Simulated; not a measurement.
Space group I-4 (No. 82). a = 4.439 Å, b = 4.439 Å, c = 6.742 Å, α = 90.00°, β = 90.00°, γ = 90.00°
```tsv
atom	site	symmetry	x	y	z
B	2c	-4..	0.0000	0.5000	0.2500
As	2a	-4..	0.0000	0.0000	0.0000
O	8g	1	0.1632	0.2772	0.1328
```

Equation of state of this BAsO4 structure (not necessarily the ground state), with shape and atoms relaxed at each volume where symmetry leaves them free. All numbers below come from an electronic-structure code, DFT LDA, scalar-relativistic, plane waves, PAW.

Settings: cutoff 420 eV, Γ-centred mesh 8×8×8 on the computed 6-atom cell, Gaussian smearing of 0.02 eV; no spin polarisation.

| V (Å³/atom) | E − E(largest V) (meV/atom) | P (GPa) | gap on mesh (eV) |
| --- | --- | --- | --- |
| 10.404 | 1.10 | 3.57 | 4.79 |
| 10.736 | -4.23 | 1.71 | 4.76 |
| 11.068 | -5.93 | 0.01 | 4.72 |
| 11.400 | -4.35 | -1.48 | 4.69 |
| 11.732 | 0.00 | -2.77 | 4.66 |

Fit a third-order Birch–Murnaghan equation to E(V).

V0 = 11.07 Å³/atom, B0 = 52 GPa, B0' = 3.4.

The gaps are read on the mesh, which can miss the band edges, so they can be too wide.

Wall-clock times with 6 atoms in the input, where recorded: LDA fixed-volume relaxation (7 runs), 87 s to 2.1 min each on one thread of AMD EPYC 7R43 (Zen 3); LDA cell relaxation, 1.9 min on one thread of Arm Neoverse V1. The times give a sense of scale, and aren't a controlled comparison. The hosts were shared, and the program was a development build.
